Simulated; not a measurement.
**Levels at Γ against strain in AgI**

```yaml
crystal:
  lattice:
    - [4.58000, 0.00000, 0.00000]
    - [0.00000, 4.58000, 0.00000]
    - [0.00000, 0.00000, 6.00000]
  atoms:
    - { symbol: Ag, position: [0.00000, 0.00000, 0.00000] }
    - { symbol: Ag, position: [0.50000, 0.50000, 0.00000] }
    - { symbol: I, position: [0.50000, 0.00000, 0.30000] }
    - { symbol: I, position: [0.00000, 0.50000, 0.70000] }
```

Atom numbers follow the list: Ag1, Ag2, I3, I4.

The cell comes from COD entry 1509387, which wasn't checked; take it as a given geometry.

No spin–orbit coupling, which matters for the heavy atoms here.

Computed with DFT, LDA, all-electron LAPW, scalar-relativistic.

Settings: a Γ-centred 6×6×5 k mesh, Fermi–Dirac smearing of 0.02 eV, basis error target 1 meV/atom, no spin polarisation.

The strain is applied along the Cartesian axes of the cell as listed (the other components stay zero). Fractional coordinates are held (clamped ions).

Only quantities that a quadratic follows smoothly over the whole series are listed; rougher ones are left out.

| εzz | direct gap at Γ (eV) |
| --- | --- |
| -0.0200 | 1.070 |
| 0.0000 | 1.066 |
| 0.0100 | 1.065 |
| 0.0200 | 1.063 |

Problem. Fit the series and give the slopes at zero strain.

Solution. Least-squares fits y = p0 + p1 x + p2 x² to the rows give direct gap at Γ (eV): p1 = -0.17, p2 = 0.68.

Problem. One run, at εzz = -0.0100, is withheld. Predict its row.

Solution. The fits give 1.068; the run gave 1.068.

Cost: 5 timed runs behind this (inputs of 4 atoms) needed 54 s to 1.9 min of wall time each (median 58 s), on one thread of Arm Neoverse V1 or Intel Xeon Platinum 8259CL (Skylake/Cascade Lake). Launch command: `dft run input.yaml --threads 1 --pin off --max-ram 4096MiB --backend cpu --events-out ev --progress --plain --runs-dir out`. The hosts were shared, and the program was a development build.
